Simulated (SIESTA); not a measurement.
Crystal: ZrO2.

```
Zr O
1.0
     0.00000    2.54507    2.54507
     2.54507    0.00000    2.54507
     2.54507    2.54507    0.00000
Zr O
1 2
Direct
  0.00000 0.00000 0.00000
  0.75000 0.75000 0.75000
  0.25000 0.25000 0.25000
```

Measurements of this composition are mostly on another form, of space group No. 14.

* Program: SIESTA 5.4.2
* Task: relaxation of cell and atoms
* Functional: RPBE
* Potentials or basis: PseudoDojo 0.4 standard (PBE files)
* Basis: DZP (energy shift 0.002 Ry; radii capped at 9.5 bohr)
* Grid cutoff: 800 Ry
* Energy shift: 0.002 Ry
* k mesh: 9 × 9 × 9
* Occupations: fermi-dirac, width 0.05 eV
* Spin: no spin polarisation

At the start: pressure 13.1 GPa; volume 10.99 Å³/atom.

Task: How do energy, volume and symmetry change on relaxing?

Result: Over 11 steps the energy falls by 23.7 meV/atom and the volume is 11.59 Å³/atom (+5.5 %); space group Fm-3m (No. 225, to 0.05 Å).

Step by step:
| step | energy change (eV) | largest force (eV/Å) | pressure (GPa) | volume (Å³) |
| --- | --- | --- | --- | --- |
| 1 | 0.0000 | 0.0001 | 13.12 | 32.97 |
| 2 | -0.0627 | 0.0003 | 4.33 | 34.13 |
| 3 | -0.0418 | 0.0008 | -7.30 | 36.03 |
| 4 | -0.0712 | 0.0005 | -0.24 | 34.80 |
| 5 | 0.3717 | 3.0446 | 1.72 | 35.41 |
| 6 | -0.0712 | 0.0027 | -0.24 | 34.80 |
| 7 | -0.0712 | 0.0020 | -0.23 | 34.80 |
| 8 | -0.0712 | 0.0009 | -0.21 | 34.80 |
| 9 | -0.0712 | 0.0015 | -0.19 | 34.80 |
| 10 | -0.0712 | 0.0036 | -0.15 | 34.79 |
| 11 | -0.0712 | 0.0087 | -0.10 | 34.78 |

Final structure:
```yaml
crystal:
  lattice:
    - [-0.00004, 2.59077, 2.59077]
    - [2.59077, -0.00004, 2.59077]
    - [2.59077, 2.59077, -0.00004]
  atoms:
    - { symbol: Zr, position: [0.00000, 0.00000, 0.00000] }
    - { symbol: O, position: [0.75005, 0.75005, 0.75005] }
    - { symbol: O, position: [0.24995, 0.24995, 0.24995] }
```

Caveat: semicore shells carry a single zeta, which can move pressures by several GPa and volumes by a few percent; the potentials were made for another functional, which shifts forces and pressure; the basis of atomic orbitals isn't converged, which shifts pressures, moduli and gaps.

Time and hardware: the RPBE cell relaxation behind this (3 atoms in its input) took 8.2 min on one thread of Arm Neoverse V2. Launch command: `siesta < ZrO2.fdf > ZrO2.out 2>&1`. The host was shared, so the time is rough.
